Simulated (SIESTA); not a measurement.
Runs of SIESTA 5.4.2 on CuO (Tenorite). The structure is monoclinic, space group C2/c (No. 15). The conventional cell has a = 4.684 Å, b = 3.423 Å, c = 5.129 Å, α = 90.00°, β = 99.54°, γ = 90.00°. Cu (site symmetry -1) has 4 O at 1.95 to 1.96 Å as nearest neighbours. O (site symmetry 2) is surrounded by 4 Cu at 1.95 to 1.96 Å. 

```tsv
level	potentials or basis	gap on the mesh (eV)	pressure (GPa)	largest force (eV/Å)
BLYP	PseudoDojo 0.4 standard (PBE files), DZP (energy shift 0.003 Ry; two zetas on semicore shells)	none	13.6	0.08
RPBE	PseudoDojo 0.4 standard (PBE files), DZP (energy shift 0.003 Ry; two zetas on semicore shells)	none	(a)	0.01
AM05	PseudoDojo 0.4 standard (PBEsol files), DZP (energy shift 0.003 Ry; two zetas on semicore shells)	none	-1.3	0.22
LDA	PseudoDojo 0.4 standard (LDA files), DZP (energy shift 0.003 Ry; two zetas on semicore shells)	none	-8.0	0.31
WC	PseudoDojo 0.4 standard (PBEsol files), DZP (energy shift 0.003 Ry; two zetas on semicore shells)	none	-1.1	(b)
```

Alike in all rows: task single point; no spin polarisation; cell as given; k mesh 10 × 10 × 5; smearing fermi-dirac 0.05 eV; grid cutoff 800 Ry; energy shift 0.003 Ry.

Problem. Fill in the values left out.

Solution. (a) 12.5; (b) 0.20.

Caveats: short orbitals over semicore shells can move pressures by several GPa; the basis of atomic orbitals isn't converged, which shifts pressures, moduli and gaps; the run has no spin polarisation; semilocal functionals often make such compounds metallic where correlation or magnetic order opens a gap, which also shifts bond lengths; the potentials were made for another functional, which shifts forces and pressure (some runs).

A gap of «none» marks a metal or a gap under the smearing width.

Wall time of the runs with 4 atoms in the input: LDA single point, 54 s; WC single point, 56 s; AM05 single point, 56 s; RPBE single point, 59 s; BLYP single point, 60 s. They ran on one thread of Intel Xeon Platinum 8488C (Sapphire Rapids). Launch command of the longest: `siesta < CuO.fdf > CuO.out 2>&1`. The times give a sense of scale, and aren't a controlled comparison. The hosts were shared, so the times are rough.
